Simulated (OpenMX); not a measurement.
## CrBr2 under changes of volume

One of the cells (29.557 Å³/atom); the others are scaled copies at fixed shape and fractional positions:

```
CELL_PARAMETERS angstrom
3.74467 -1.83106 0.00000
3.74467 1.83106 0.00000
-0.72685 0.00000 6.46595
ATOMIC_POSITIONS crystal
Br 0.35423 0.35423 0.76677
Br 0.64577 0.64577 0.23323
Cr 0.00000 0.00000 0.00000
```

The cell is a database's computed one.

- Program: OpenMX 3.8.5
- Functional: LDA
- Potentials or basis: OpenMX 2013 LDA set, Br7.0-s3p2d2, Cr6.0-s3p2d2, fixed grid of 40 × 40 × 80 points
- k mesh: 9 × 9 × 5
- Occupations: fermi-dirac, width 0.05 eV
- Spin: collinear spin, ferromagnetic start
- Starting moments: [0.0, 0.0, 3.0] μB

| volume (Å³/atom) | energy over the lowest point (meV/atom) | largest force (eV/Å) |
| --- | --- | --- |
| 27.783 | 0.00 | 0.112 |
| 28.374 | ? | ? |
| 28.966 | 17.84 | 0.259 |
| 29.557 | 30.81 | 0.389 |
| 30.148 | 46.07 | 0.512 |
| 30.739 | 63.36 | 0.627 |
| 31.330 | 82.41 | 0.734 |

Q: What does the run at 28.374 Å³/atom give?

A: Energy over the lowest point 7.46 meV/atom; largest force 0.131 eV/Å.

Worked out: A Birch-Murnaghan fit of order 3 (a polynomial in V^(-2/3)) to the other rows has no minimum within the range. It gives 7.44 meV/atom at 28.374 Å³/atom, against the run's 7.46.

Energies are extrapolated to zero smearing.

Caveats: the basis of atomic orbitals isn't converged, which shifts pressures, moduli and gaps.

Cost: 7 timed runs behind this (LDA single point; inputs of 3 atoms) took 2.6 to 3.3 min of wall time each (median 2.8 min), on one thread of Arm Neoverse V2. Launch command: `openmx CrBr2.dat -nt 1 > CrBr2.std`. The hosts were shared with other jobs, which can slow a run.
